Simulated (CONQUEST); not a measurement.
The system is BaO.

```
Ba O
1.0
     3.88909    0.00000    0.00000
     0.00000    3.88909    0.00000
     0.00000    0.00000    5.50000
Ba O
2 2
Direct
  0.00000 0.00000 0.00000
  0.50000 0.50000 0.50000
  0.00000 0.00000 0.50000
  0.50000 0.50000 0.00000
```

```yaml
Program: CONQUEST 1.3
Task: single point
Functional: PBE
Potentials_or_basis: PseudoDojo NC PBE, DZP, grid cutoff 150 Ha
k_mesh: 7 × 7 × 5
Occupations: fermi-dirac, width 0.05 eV
Spin: no spin polarisation
```

On this cell: pressure 5.0 GPa; largest force zero by symmetry; band gap on the k mesh 1.84 eV.

The same run follows on a disturbed copy (atoms moved at random, drawn with an rms of 0.05 Å):

```
CELL_PARAMETERS angstrom
3.88909 0.00000 0.00000
0.00000 3.88909 0.00000
0.00000 0.00000 5.50000
ATOMIC_POSITIONS crystal
Ba 0.00507 0.98866 0.99908
Ba 0.50507 0.48866 0.49908
O 0.00796 0.99855 0.50477
O 0.50796 0.49855 0.00477
```

Problem. What does the disturbed cell give?

Solution. The energy moves by +0.9 meV/atom; pressure 4.9 GPa; largest force 0.064 eV/Å; band gap on the k mesh 1.86 eV.

Forces in eV/Å, atoms in the order of the input:
```
Ba   0.006  0.048  0.041
Ba   0.006  0.048  0.041
O   -0.030 -0.043 -0.026
O   -0.030 -0.043 -0.026
```

The forces don't sum to zero, so they hold noise of the program's grid.

Caveats: spin-orbit coupling is left out, which moves the levels of the heavy elements; an odd mesh through Γ misses points on the zone boundary, where band edges often lie; the basis of atomic orbitals isn't converged, which shifts pressures, moduli and gaps; the run breaks the cell's symmetry a little (some runs).

Of two timed runs behind this (PBE single point), the shorter needed 2 min of wall time and the longer 2.1 min, on one thread of Intel Xeon Platinum 8488C (Sapphire Rapids). Launch command: `OMP_NUM_THREADS=1 Conquest`. The hosts were shared, so the times are rough.
